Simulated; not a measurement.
Space group Fm-3m (No. 225). a = 7.246 Å, b = 7.246 Å, c = 7.246 Å, α = 90.00°, β = 90.00°, γ = 90.00°
```json
{"atom": "Na", "site": "8c", "symmetry": "-43m", "x": "0.2500", "y": "0.7500", "z": "0.7500"}
{"atom": "Te", "site": "4a", "symmetry": "m-3m", "x": "0.0000", "y": "0.0000", "z": "0.0000"}
```

Equation of state of this Na2Te structure (not necessarily the ground state), with shape and atoms relaxed at each volume where symmetry leaves them free. Level of theory: DFT PBEsol, scalar-relativistic, plane waves, PAW.

Plane waves to 420 eV, a k mesh through Γ of 6×6×6 on the computed 3-atom cell and Gaussian smearing (0.02 eV); no spin polarisation.

```
V (Å³/atom) E − E(largest V) (meV/atom) P (GPa) gap on mesh (eV)
     27.894                        19.76     3.42              2.37
     28.845                         2.70     2.35              2.28
     29.796                        -8.49     1.44              2.18
     30.747                       -14.71     0.67              2.10
     31.698                       -16.69     0.01              2.02
     32.648                       -15.05    -0.55              1.95
     33.599                       -10.33    -1.03              1.88
     34.867                         0.00    -1.56              1.79
```

Task: Fit a third-order Birch–Murnaghan equation to E(V).

Result: V0 = 31.72 Å³/atom, B0 = 20 GPa, B0' = 4.3.

Spin-orbit coupling is left out, which matters for the bands of heavy elements.

The gaps are read on the mesh, which can miss the band edges, so they can be too wide.

Wall-clock times with 3 atoms in the input, where recorded: PBEsol single point (7 runs), 1.9 to 3.1 s each; PBEsol cell relaxation, 10 s. They ran on one thread of Arm Neoverse V1. Launch command: `dft run input.yaml --threads 1 --pin off --max-ram 2560MiB --backend cpu --events-out ev --progress --plain --runs-dir out`. Each time covers all that its run computed. The hosts were shared, and the program was a development build.
